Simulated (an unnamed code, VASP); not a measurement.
# ZrS in VASP and in the unnamed code

```
Zr S
1.0
     0.00000    2.62500    2.62500
     2.62500    0.00000    2.62500
     2.62500    2.62500    0.00000
Zr S
1 1
Direct
  0.00000 0.00000 0.00000
  0.50000 0.50000 0.50000
```

Alike in both runs: task single point; functional PBEsol; k mesh 6 × 6 × 6; occupations gaussian, width 0.1 eV; no spin polarisation.

|  | VASP | unnamed code |
| --- | --- | --- |
| version | VASP 6.6.1 | unnamed code |
| potentials or method | VASP PAW PBE potentials, release 64 (Zr_sv, S) | scalar-relativistic, plane waves, PAW |
| plane-wave cutoff (eV) | 520 | 420 |
| valence electrons in the cell | 18 | 18 |

The unnamed code gave:

* gap on the k mesh at the Fermi level (eV): none
* pressure (GPa): -6.1

Q: Estimate VASP's values.

A: gap on the k mesh at the Fermi level (eV): none; pressure (GPa): -5.9.

A gap of «none» marks a metal or a gap that the smearing closes. The functional is the same, so the differences come from potentials, cutoffs and numerics.

Caveats: the PAW data sets were made with another functional, which shifts forces and pressure a little (VASP).
